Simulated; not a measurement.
A run of the program:

File input.yaml:

```yaml
crystal:
  lattice:
    - [2.509, -6.115, 0.0]
    - [2.509, 6.115, 0.0]
    - [0.0, 0.0, 4.648]
  atoms:
    - { symbol: Pb, position: [0.422, 0.578, 0.25] }
    - { symbol: Pb, position: [0.578, 0.422, 0.75] }
    - { symbol: Sr, position: [0.132, 0.868, 0.25] }
    - { symbol: Sr, position: [0.868, 0.132, 0.75] }
kpoints:
  mp_grid: { grid: [6, 6, 6] }
scf:
  occupations: { method: fermi_dirac, width: 0.05 }
hamiltonian:
  xc: pbesol
  pseudopotentials: { kind: all_electron, lapw: { basis_error: 0.001 } }
output:
  forces: true
  stress: true
  eigenvalues: true
  populations: true
```

Potentials or basis: all-electron LAPW, scalar-relativistic.

Run with:

```bash
$ dft run input.yaml --threads 2 --pin off --max-ram 8192MiB --backend cpu --events-out ev --progress --plain --runs-dir out
```

Hardware: 2 threads of AMD EPYC 9R45 96-Core Processor (Zen 5) (shared host).

Question: Estimate the wall time of this run.

Answer: It took 16 s on 2 threads of AMD EPYC 9R45 96-Core Processor (Zen 5), on a shared host, peak memory 0.84 GiB. Counts: scf iterations 8, plane waves 1083, k points 52, bands 75.
